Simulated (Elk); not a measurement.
Crystal: HfO2.

```
Hf O
1.0
     0.00000    2.55750    2.55750
     2.55750    0.00000    2.55750
     2.55750    2.55750    0.00000
Hf O
1 2
Direct
  0.00000 0.00000 0.00000
  0.75000 0.75000 0.75000
  0.25000 0.25000 0.25000
```

Measurements of this composition are mostly on another form, of space group No. 14.

Base run:

* Program: Elk 11.2.3 (patched build)
* Functional: LDA
* Potentials or basis: APW+lo
* rgkmax: 8
* k mesh: 9 × 9 × 9
* Occupations: fermi-dirac, width 0.05 eV
* Spin: no spin polarisation

Its results: band gap on the k mesh 3.61 eV, indirect (least direct gap 3.73 eV).

Problem. The run is repeated on the same cell with these changes: functional from LDA to PBEsol. What comes out?

Solution. Band gap on the k mesh 3.71 eV, indirect (least direct gap 3.83 eV).

Caveats: spin-orbit coupling is left out, which moves the levels of the heavy elements; the mesh misses the band edges, which the band path finds closer together.

Not every run made on this cell is shown here.

Wall time of the runs with 3 atoms in the input: LDA band structure, 25 s; PBEsol band structure, 27 s. They ran on 4 threads of AMD EPYC 7R43 (Zen 3). Launch command: `OMP_NUM_THREADS=4 elk`. Each time covers all that its run computed. The hosts were shared with other jobs, which can slow a run.
